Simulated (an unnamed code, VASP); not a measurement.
**Cross-check of Al37N36 (start site: Al_i (6-fold void)) between VASP and the unnamed code**

Aim: how closely do two programs agree when they are given the same cell, functional and k mesh? The cell is taken from a series of runs on this material, whose earlier steps may have relaxed, scaled, displaced or heated it; both programs get it as it stands.

Main program and level: unnamed code; plane waves, with VASP 6.6.1 beside it; r2SCAN.

## Step 1: Starting point

The cell holds 73 atoms: 37 Al and 36 N. Cell: a = 9.320 Å, b = 9.320 Å, c = 9.957 Å, α = 90.0°, β = 90.0°, γ = 120.0°. It derives from AlN (AlN (P6_3mc)). Nearest the centre at fractional (0.768, 0.717, 0.095): Al37 at 0.88 Å, N71 at 1.80 Å, N67 at 1.80 Å, N72 at 1.92 Å, Al36 at 1.99 Å, Al32 at 1.99 Å, Al33 at 2.08 Å, N55 at 2.72 Å. The cell carries charge +2.

As a file:

```cif
data_structure
_symmetry_space_group_name_H-M 'P 1'
_symmetry_Int_Tables_number 1
_cell_length_a 9.3201
_cell_length_b 9.3201
_cell_length_c 9.9571
_cell_angle_alpha 90.000
_cell_angle_beta 90.000
_cell_angle_gamma 120.000
_cell_volume 749.04
loop_
_atom_site_label
_atom_site_type_symbol
_atom_site_fract_x
_atom_site_fract_y
_atom_site_fract_z
_atom_site_occupancy
Al1 Al 0.22435 0.11201 0.25059 1
Al2 Al 0.11340 0.22297 0.49938 1
Al3 Al 0.22418 0.11221 0.75168 1
Al4 Al 0.11351 0.22288 0.99978 1
Al5 Al 0.22296 0.44481 0.25009 1
Al6 Al 0.11340 0.55717 0.49931 1
Al7 Al 0.22040 0.44352 0.74751 1
Al8 Al 0.11355 0.55736 0.99974 1
Al9 Al 0.22441 0.77885 0.25050 1
Al10 Al 0.11849 0.89256 0.50451 1
Al11 Al 0.22419 0.77863 0.75165 1
Al12 Al 0.11550 0.89110 0.99911 1
Al13 Al 0.55754 0.11202 0.25051 1
Al14 Al 0.44381 0.21792 0.50455 1
Al15 Al 0.55778 0.11217 0.75165 1
Al16 Al 0.44525 0.22090 0.99912 1
Al17 Al 0.54643 0.42358 0.26841 1
Al18 Al 0.44359 0.55517 0.50499 1
Al19 Al 0.55550 0.44118 0.74442 1
Al20 Al 0.44159 0.55419 0.97532 1
Al21 Al 0.54688 0.78945 0.26832 1
Al22 Al 0.44381 0.89256 0.50444 1
Al23 Al 0.55552 0.78098 0.74442 1
Al24 Al 0.44535 0.89113 0.99908 1
Al25 Al 0.89158 0.11337 0.25008 1
Al26 Al 0.77923 0.22300 0.49931 1
Al27 Al 0.89287 0.11597 0.74752 1
Al28 Al 0.77903 0.22280 0.99975 1
Al29 Al 0.89142 0.44486 0.24994 1
Al30 Al 0.78122 0.55515 0.50493 1
Al31 Al 0.89290 0.44346 0.74750 1
Al32 Al 0.78236 0.55404 0.97518 1
Al33 Al 0.91277 0.78991 0.26838 1
Al34 Al 0.78126 0.89280 0.50497 1
Al35 Al 0.89524 0.78087 0.74441 1
Al36 Al 0.78232 0.89481 0.97535 1
Al37 Al 0.66881 0.66749 0.13010 1
N38 N 0.22426 0.11214 0.44013 1
N39 N 0.11360 0.22278 0.19043 1
N40 N 0.22382 0.11253 0.94209 1
N41 N 0.11369 0.22269 0.68932 1
N42 N 0.22497 0.44609 0.43967 1
N43 N 0.11345 0.55679 0.19038 1
N44 N 0.21977 0.44345 0.93879 1
N45 N 0.11370 0.55720 0.68925 1
N46 N 0.22425 0.77925 0.44000 1
N47 N 0.11661 0.89138 0.19070 1
N48 N 0.22390 0.77855 0.94201 1
N49 N 0.11685 0.89153 0.69146 1
N50 N 0.55714 0.11220 0.44002 1
N51 N 0.44495 0.21976 0.19069 1
N52 N 0.55787 0.11255 0.94200 1
N53 N 0.44490 0.21956 0.69150 1
N54 N 0.55619 0.44327 0.45080 1
N55 N 0.45572 0.56093 0.19591 1
N56 N 0.55363 0.43789 0.93387 1
N57 N 0.44502 0.55559 0.69418 1
N58 N 0.55631 0.78014 0.45075 1
N59 N 0.44517 0.89124 0.19065 1
N60 N 0.55368 0.78289 0.93385 1
N61 N 0.44486 0.89150 0.69141 1
N62 N 0.89028 0.11142 0.43965 1
N63 N 0.77955 0.22282 0.19039 1
N64 N 0.89298 0.11660 0.93880 1
N65 N 0.77918 0.22263 0.68923 1
N66 N 0.89031 0.44611 0.43950 1
N67 N 0.77528 0.56095 0.19553 1
N68 N 0.89300 0.44337 0.93881 1
N69 N 0.78083 0.55548 0.69412 1
N70 N 0.89315 0.78017 0.45079 1
N71 N 0.77549 0.88057 0.19595 1
N72 N 0.89855 0.78272 0.93384 1
N73 N 0.78084 0.89138 0.69415 1
```

## Step 2: unnamed code: single point, r2SCAN

The unnamed code runs on its default PAW (the set named soft_2) files.

A single point takes one fixed geometry, so differences don't come from the geometry; what else differs is listed under the comparison.

Contents of input.yaml:

```yaml
crystal:
  checkpoint: "../qp2_M1.relax.run"
  host: checkpoint
total_charge: 2
basis:
  ecutwfc: 500
  xc_grid: 2
hamiltonian:
  xc: r2scan
kpoints:
  mp_grid: { grid: [2, 2, 2], shift: [0.5, 0.5, 0.5] }
magnetization:
  spin_polarized: true
  initial_magnetization: 1
  spin_locking: { lock_magnetization: hard }
scf:
  occupations: { method: fermi_dirac, width: 0.01 }
  max_iter: 60
output:
  forces: true
  eigenvalues: true
  charged_corrections:
    epsilon: [4.48, 4.48, 4.71]
    static_epsilon: [8.13, 8.13, 9.66]
    defect_position: [0.768304, 0.717485, 0.095]
  eigenstates: { localisation: true }
  populations: true
  efg: {}
  band_densities: [{ bands: [v1, v1] }, { bands: [c1, c1] }]
  write_density: true
  write_potential: true
  volumetric_format: npy
  elf: true
checkpoint:
  read: "../qp2_M1.relax.run"
  write: "../qp2_M1.point.run"
  compress: false
  write_wavefunctions: false
  write_every: 100000
```

On the command line:

```console
$ dft run input.yaml --threads 4 --pin off --max-ram 7536MiB --backend cpu --events-out ev --progress --plain --runs-dir out
```

Numbers of over 12 decimals in the logs are rounded to 6 here.

What it wrote:

```text
Warning: This run holds its total moment fixed (magnetization.spin_locking.lock_magnetization: hard) and mixes its density by anderson or broyden (scf.mixing.algorithm, typed or taken by auto). Slabs with a fixed moment have converged under broyden above another state at the same moment, at the default mixing steps and at smaller ones, and under scf.lower_state_search: standard, light or off a state that such a mixer [...]
crystal.checkpoint: the structure is that of <dir>, a `relax` run, at its step 11: its result, under r2scan at a charge of 2 e; 73 atoms read, 0 with a starting moment; crystal.structure_sha256 for this input is
Engine: dft, aarch64-unknown-linux-gnu
Pseudopotentials: kind: paw
Pseudopotential: Al, paw, valence charge 3, recommended cutoff 500 eV (meta_gga), Al.paw
Pseudopotential: N, paw, valence charge 5, recommended cutoff 500 eV (meta_gga), N.paw
Functional definition: r2SCAN
  parameter k0 = 0.174
  parameter k1 = 0.065
  parameter a1 = 4.9479
  exchange = r2scan_x(k0 = k0, k1 = k1, a1 = a1)
  correlation = r2scan_c
Crystal: 73 atoms, lattice volume = 749.039 Å³
Basis set: ecut = 500 eV, 18913 PW (Γ), exchange–correlation on 144×144×150 points (8 copies of the dense FFT grid, shifted against one another)
Bands: 218, of which v1, the nominal top of the filled ones, is band 145 counted from 1 (144 counted from 0)
Symmetry: 1 space group operations
Space group: P1 (ITA 1), of the structure as read, at distance tolerance 9.1e-5 Å
Magnetic group: BNS 1.1 (UNI 1), of the structure as read, at distance tolerance 9.1e-5 Å
k-points: 4 of 8 (time reversal used)
Non-local potential: Al, projectors of the file, l = 0: 2, l = 1: 2, l = 2: 1
Non-local potential: N, projectors of the file, l = 0: 2, l = 1: 2, l = 2: 1
PAW form: soft (Blöchl's): semilocal exchange-correlation on the pseudo side does not see the compensation charge
PAW frozen core: Al, regenerated for the run's functional (the file was generated under x = pbe(κ = 0.804, μ = 0.219515), c = pbe(β = 0.066725))
PAW frozen core: N, regenerated for the run's functional (the file was generated under x = pbe(κ = 0.804, μ = 0.219515), c = pbe(β = 0.066725))
PAW one-centre angular grid: Al, 302 points (default); XC on 160 Gauss nodes
PAW one-centre angular grid: N, 302 points (default); XC on 160 Gauss nodes
Initial density: read from a saved state, or passed on in memory by an earlier SCF of this step, an earlier step, the calling program or the single point that the run made first
Stability of the state it starts from, as read at its close in the collinear treatment: not read, because the mixer in use, unlike msr1, does not test its closes by its own steps (another_mixer); its run was given moments
Starting moments: Σ|m| = 1 μB on 73 of 73 sites; this step starts from the density that it was given
Initial wavefunctions: pseudopotential atomic-orbital guess — the wavefunctions supplied were not used: k-point sampling differs
Functional: x = r2scan, c = r2scan; τ floored in thin density (d = 2e-4 eV/Å³)
iter 1 solved again at ethr=4.52e-6 eV; its pass at ethr=3.10e-3 eV (dr2=1.31e-2 eV) is discarded
SCF iter   1: F=—  HF=-33978.378234 eV  |F-HF|=—  |Δ(HF+E_count)|=         —  Δρ=7.77e-4 (↑7.55e-4 ↓7.77e-4)  dr2=1.15e-2  dr2_τ=2.35e-4  dr2_m=4.92e-5  M=1.000 μB ∫|m|=1.105 μB  β_m=1.20  ethr=4.52e-6  ⟨swp⟩=8.0  Hψ=12778  notcnv=0
preconditioner: auto → Resta (q_TF=auto, 2.328 Å⁻¹)  ε∞=3.7  [insulator: Δε(μ)=2.122 eV  Ē_g=14.159 eV  σ=0.010 eV  W_gap=1.00  n_scr=156 (ndim 8)  ℏωp=23.1 eV  f_vac=0.000  D(μ)=0.00/eV (n_scr^D=0)  ε∞_Penn≈3.7]
spin=Collinear: Resta preconditioning applied to the charge; magnetization (m = ρ↑ − ρ↓) channel mixes plain (no charge-response kernel on spin).
SCF iter   2: F=—  HF=-33978.377633 eV  |F-HF|=—  |Δ(HF+E_count)|=   6.01e-4  Δρ=5.05e-4 (↑5.01e-4 ↓5.05e-4)  dr2=4.18e-3  dr2_τ=3.59e-5  dr2_m=1.25e-6  M=1.000 μB ∫|m|=1.104 μB  β_m=1.20  ethr=3.99e-6  ⟨swp⟩=1.5  Hψ=2037  notcnv=0  κ⁻¹=1.0e0(r=1)
SCF iter   3: F=—  HF=-33978.377882 eV  |F-HF|=—  |Δ(HF+E_count)|=   2.49e-4  Δρ=2.50e-4 (↑2.50e-4 ↓2.49e-4)  dr2=8.24e-4  dr2_τ=6.79e-6  dr2_m=3.66e-7  M=1.000 μB ∫|m|=1.104 μB  β_m=1.20  ethr=1.45e-6  ⟨swp⟩=2.8  Hψ=2696  notcnv=0  κ⁻¹=6.7e-2(r=2)
[...]
k-point 2 ↑: bands = [... 141 lower, 6.6562, 6.8776, 6.9119, 10.3095, 12.5022, 12.6652, 13.0359, 13.1402, ... 69 higher]
  k-point 3 ↓: bands = [... 141 lower, 6.6593, 6.8859, 6.9292, 11.9774, 12.6049, 12.8358, 12.9643, 13.1197, ... 69 higher]
--- Löwdin populations: 73 sites ---
  site symbol       q [e]    m [muB]
     0     Al      1.8291     0.0006
     1     Al      1.8296     0.0007
     2      N      6.0688     0.0005
     3      N      6.0648    -0.0000
     4     Al      1.8199    -0.0004
     5     Al      1.8204     0.0004
     6      N      6.0752     0.0021
     7      N      6.0713     0.0003
     8     Al      1.8321     0.0066
     9     Al      1.8295     0.0007
    10      N      6.0685     0.0040
    11      N      6.0649    -0.0000
    12     Al      1.8269     0.0006
    13     Al      1.8204     0.0004
    14      N      6.0774     0.0014
    15      N      6.0713     0.0004
    16     Al      1.8289     0.0006
    17     Al      1.8308     0.0011
    18      N      6.0689     0.0006
    19      N      6.0758    -0.0001
    20     Al      1.8200    -0.0004
    21     Al      1.8176     0.0057
    22      N      6.0751     0.0023
    23      N      6.0811     0.0067
[...]
65     Al      1.8217     0.0006
    66      N      6.0755     0.0013
    67      N      6.0050     0.0299
    68     Al      1.8237     0.0046
    69     Al      1.8519     0.0282
    70      N      6.0545     0.0788
    71      N      6.0721    -0.0007
    72     Al      2.2219     0.4316
  spilling = 0.009109 (of n_electrons = 289.000000)
--- Band densities, each state counted as filled ---
  window                                       electrons  max residual (eV)  cut levels
  bands: [v1, v1]                    1.000000 + 1.000000             4.9e-4           0
  bands: [c1, c1]                    1.000000 + 1.000000             3.0e-4           0
```

It took 3.3 min on 4 threads of Arm Neoverse V1, shared host; peak memory 4.5 GiB.

## Step 3: VASP: single point, r2SCAN

The same cell, functional, mesh and smearing now go to VASP, with its own data sets.

Lines of VASP's logs that name or quote its potential files are left out.

Contents of INCAR:

```
SYSTEM = Al37N36
PREC = Accurate
ENCUT = 580
EDIFF = 1E-06
NELM = 200
ISMEAR = -1
SIGMA = 0.01
LREAL = Auto
ALGO = Normal
METAGGA = R2SCAN
LASPH = .TRUE.
NELECT = 289
NBANDS = 200
ISPIN = 2
MAGMOM = 0 0 -0 0 0 0 0 0 0 0 -0 0 0 0 -0 0 -0 -0 0 0 -0 0 0 0 0 0 0 0 0 -0 0 0 -0 -0 0 0 0.09 0 0 0 0 0 0 0 0 0 -0 0 0.01 0 -0 0 0.01 0 0.02 0.07 -0 0 -0 0.07 0.01 0 0 0 0 0 0.02 0 -0 0 0.02 0.07 -0
LORBIT = 11
LWAVE = .FALSE.
LCHARG = .FALSE.
ISIF = 2
ISYM = 0
NUPDOWN = 1
GGA_COMPAT = .FALSE.
LMIXTAU = .TRUE.
KPAR = 4
```

Contents of POSCAR:

```
Al37N36
1.0
    9.3200881827      0.0000000860      0.0000000000
   -4.6600441658      8.0714330888      0.0000000000
    0.0000000000      0.0000000000      9.9571207050
Al N
37 36
Direct
    0.2243460855      0.1120120924      0.2505930901
    0.1133992020      0.2229712325      0.4993841498
    0.2241807186      0.1122096777      0.7516788846
    0.1135104491      0.2228773714      0.9997809976
    0.2229644997      0.4448140730      0.2500925670
    0.1133973774      0.5571656559      0.4993119269
    0.2203973214      0.4435241315      0.7475129374
    0.1135492482      0.5573563877      0.9997382092
    0.2244120911      0.7788480828      0.2504976817
    0.1184900527      0.8925606401      0.5045083312
    0.2241864160      0.7786292821      0.7516464207
    0.1154993982      0.8911042138      0.9991083153
    0.5575425016      0.1120172568      0.2505105433
    0.4438132823      0.2179165913      0.5045468359
    0.5577753376      0.1121695787      0.7516490588
    0.4452519583      0.2208978783      0.9991204278
    0.5464322282      0.4235757403      0.2684096705
    0.4435907886      0.5551668120      0.5049900504
    0.5555007468      0.4411840597      0.7444215449
    0.4415896526      0.5541878482      0.9753191078
    0.5468811697      0.7894464419      0.2683232462
    0.4438138381      0.8925648223      0.5044419834
    0.5555180054      0.7809753199      0.7444228186
    0.4453461866      0.8911270780      0.9990841319
    0.8915807457      0.1133734777      0.2500774987
    0.7792330139      0.2229951456      0.4993083512
    0.8928658084      0.1159664857      0.7475169218
    0.7790253606      0.2227960070      0.9997470829
    0.8914156546      0.4448607658      0.2499355211
    0.7812187533      0.5551453702      0.5049307680
    0.8929035322      0.4434571335      0.7474984127
    0.7823625465      0.5540377763      0.9751796783
    0.9127661261      0.7899105242      0.2683819477
    0.7812611593      0.8928001166      0.5049742130
    0.8952417733      0.7808728034      0.7444091082
    0.7823172968      0.8948136551      0.9753472477
    0.6688090454      0.6674904939      0.1301008092
    0.2242562633      0.1121376581      0.4401324565
    0.1136049496      0.2227760172      0.1904284045
    0.2238219002      0.1125339531      0.9420883926
    0.1136888678      0.2226912019      0.6893178940
    0.2249688361      0.4460927665      0.4396718117
    0.1134493199      0.5567873110      0.1903769279
    0.2197725016      0.4434463603      0.9387861499
    0.1137014245      0.5571970829      0.6892462091
    0.2242486932      0.7792479876      0.4399983910
    0.1166062615      0.8913844495      0.1907033091
    0.2239038222      0.7785486277      0.9420120015
    0.1168503125      0.8915328697      0.6914628249
    0.5571362380      0.1122016875      0.4400210558
    0.4449453643      0.2197594664      0.1906851813
    0.5578736469      0.1125542926      0.9420033351
    0.4448956427      0.2195638605      0.6915002402
    0.5561869153      0.4432739892      0.4507994722
    0.4557241258      0.5609253631      0.1959142655
    0.5536343684      0.4378949952      0.9338705390
    0.4450170389      0.5555949125      0.6941796296
    0.5563103963      0.7801366193      0.4507494680
    0.4451722061      0.8912449118      0.1906467111
    0.5536775374      0.7828924320      0.9338519416
    0.4448552479      0.8914972651      0.6914059740
    0.8902832281      0.1114198520      0.4396536816
    0.7795470297      0.2228237377      0.1903890057
    0.8929785989      0.1166031717      0.9387959489
    0.7791768230      0.2226265376      0.6892305085
    0.8903091298      0.4461087816      0.4395013128
    0.7752816475      0.5609455890      0.1955304363
    0.8930036115      0.4433733138      0.9388144511
    0.7808328016      0.5554820864      0.6941213528
    0.8931494208      0.7801726033      0.4507866371
    0.7754885083      0.8805739952      0.1959452035
    0.8985524279      0.7827151302      0.9338430128
    0.7808389587      0.8913818858      0.6941477956
```

Contents of KPOINTS:

```
Points of the shifted mesh
8
Reciprocal
 0.2500000000  0.2500000000  0.2500000000 1
 0.2500000000  0.2500000000  0.7500000000 1
 0.2500000000  0.7500000000  0.2500000000 1
 0.2500000000  0.7500000000  0.7500000000 1
 0.7500000000  0.2500000000  0.2500000000 1
 0.7500000000  0.2500000000  0.7500000000 1
 0.7500000000  0.7500000000  0.2500000000 1
 0.7500000000  0.7500000000  0.7500000000 1
```

The projector-augmented-wave data sets are Al and N (PBE family, release 64).

On the command line:

```console
$ mpirun -np 8 vasp_std
```

What it wrote:

```text
[banner, memory and clock lines left out]
running    8 mpi-ranks, on    1 nodes
[...]
|                                                                             |
|           W    W    AA    RRRRR   N    N  II  N    N   GGGG   !!!           |
|           W    W   A  A   R    R  NN   N  II  NN   N  G    G  !!!           |
|           W    W  A    A  R    R  N N  N  II  N N  N  G       !!!           |
|           W WW W  AAAAAA  RRRRR   N  N N  II  N  N N  G  GGG   !            |
|           WW  WW  A    A  R   R   N   NN  II  N   NN  G    G                |
|           W    W  A    A  R    R  N    N  II  N    N   GGGG   !!!           |
|                                                                             |
|     For optimal performance we recommend to set                             |
|       NCORE = 2 up to number-of-cores-per-socket                            |
|     NCORE specifies how many cores store one orbital (NPAR=cpu/NCORE).      |
|     This setting can greatly improve the performance of VASP for DFT.       |
[...]
DAV:   5    -0.862727239325E+03   -0.43291E-01   -0.43244E-01  7872   0.152E+00BRMIX: very serious problems
 the old and the new charge density differ
 old charge density:   291.00000 new  289.00000
BRMIX: very serious problems
 the old and the new charge density differ
 old charge density:   291.00000 new  289.00000
BRMIX: very serious problems
 the old and the new charge density differ
 old charge density:   291.00000 new  289.00000
BRMIX: very serious problems
 the old and the new charge density differ
 old charge density:   291.00000 new  289.00000
    0.534E+01
DAV:   6    -0.735841958422E+03    0.12689E+03   -0.28691E+02  7448   0.324E+01    0.238E+01
DAV:   7    -0.709618948869E+03    0.26223E+02   -0.14521E+01  7344   0.103E+01    0.136E+01
DAV:   8    -0.735777182133E+03   -0.26158E+02   -0.96785E+00  6672   0.977E+00    0.796E+00
DAV:   9    -0.701785473076E+03    0.33992E+02   -0.98063E+00  6640   0.842E+00    0.211E+00
[...]
DAV:  23    -0.709448746867E+03   -0.11206E-05   -0.73053E-06  6384   0.767E-03    0.797E-03
DAV:  24    -0.709448745291E+03    0.15759E-05   -0.10957E-06  3824   0.317E-03    0.447E-03
DAV:  25    -0.709448745635E+03   -0.34425E-06   -0.19425E-07  3752   0.131E-03
   1 F= -.70944875E+03 E0= -.70944875E+03  d E =-.245610E-12  mag=     1.0000
```

Hardware: 8 MPI ranks of Intel Xeon Platinum 8259CL at 2.50GHz (Skylake/Cascade Lake), shared host.

OUTCAR, selected parts (step 3):

```text
  FREE ENERGIE OF THE ION-ELECTRON SYSTEM (eV)
  ---------------------------------------------------
  free  energy   TOTEN  =      -709.4487456352 eV

  energy  without entropy=     -709.4487456352  energy(sigma->0) =     -709.44874564

 magnetization (x)
# of ion       s       p       d       tot
------------------------------------------
    1        0.000   0.000   0.000   0.000
    2        0.000   0.000   0.000   0.000
    3       -0.000  -0.000   0.000  -0.000
    4       -0.000   0.000   0.000   0.000
    5        0.001   0.001   0.000   0.002
    6        0.000   0.000   0.000   0.000
    7        0.000   0.000   0.000   0.000
    8       -0.000   0.000   0.000   0.000
    9        0.000   0.000   0.000   0.000
   10        0.000   0.000   0.000   0.001
   11       -0.000  -0.000   0.000  -0.000
   12        0.001   0.002   0.000   0.002
   13        0.000   0.000   0.000   0.000
[...]
--------------------------------------------------
tot          0.157   0.367   0.000   0.525
```

The run ends at a pressure of -0.81 GPa, with forces up to 0.070 eV/Å.

## Step 4: Comparison

Known differences besides the potentials themselves: VASP starts from the moments at which the unnamed code ended; VASP keeps PBE cores, the unnamed code makes them for the functional; the cutoff is 500 eV in the unnamed code and 580 eV in VASP (PREC = Accurate, projectors in real space); site moments are counted in spheres of each program's own size. Total energies have different zeros and are not compared.

Both answers:

```tsv
quantity	unnamed code	VASP	difference
total moment, fixed by the input (μB)	1.00	1.00	0.00
moment on Al37 (μB)	0.09	0.20	-0.12
moment on N60 (μB)	0.07	0.06	0.00
moment on N56 (μB)	0.07	0.06	0.00
moment on N72 (μB)	0.07	0.06	0.00
```

Forces on 10 of the 73 atoms, those with the largest forces and the largest differences (eV/Å; atoms numbered as in POSCAR):

```tsv
atom	unnamed code x, y, z	VASP x, y, z
Al17	0.028, 0.002, -0.020	0.027, 0.028, -0.038
Al21	0.009, 0.000, 0.005	0.031, -0.014, -0.012
Al33	0.017, -0.030, -0.017	-0.004, -0.043, -0.035
N39	-0.062, 0.036, 0.028	-0.058, 0.034, 0.021
N44	0.055, -0.010, 0.033	0.044, -0.017, 0.033
N59	-0.048, 0.028, 0.026	-0.059, 0.033, 0.012
N60	0.049, -0.036, 0.021	0.052, -0.038, 0.025
N67	-0.061, 0.042, 0.024	-0.044, 0.032, 0.032
N68	0.039, -0.025, 0.020	0.051, -0.032, 0.020
N69	-0.045, 0.033, 0.028	-0.047, 0.033, 0.027
```

The forces differ by 6.9 meV/Å r.m.s., which is 25.3 % of the r.m.s. force of 0.027 eV/Å (both taken over all components). The cell carries a charge of +2 e against a uniform background, so its pressure also hangs on how the neutralising background is counted, and in a defect's cell a gap may be the spacing between its levels. The two runs ended with unlike total or site moments, perhaps in different magnetic states; the other differences may follow from that, so they don't measure the programs' precision.

## Step 5: What came out

- difference in moment on Al37 (single point, r2SCAN): -0.12 μB

In words: The difference in moment on Al37 is -0.12 μB (single point, r2SCAN). The runs of the single point, r2SCAN pair ended with unlike moments, so it says little about numerical agreement. What causes the difference of the single point, r2SCAN pair stays open here. How closely two codes agree says nothing of how well the functional describes the real material.

[Lines on the potential files, build, host, timing and source positions are cut from VASP's logs without a mark.]

[Logs are printed without paths, hosts, clocks, repeated set-up lines and the standing remarks that a program may print on its own settings, such as how far it seeks lower states.]

[Hosts, paths, dates, database ids (printed as entryN), source tags and the programs' standing remarks are cut or masked in the printed files.]

[VASP runs that did not converge can be left out without a line of their own.]
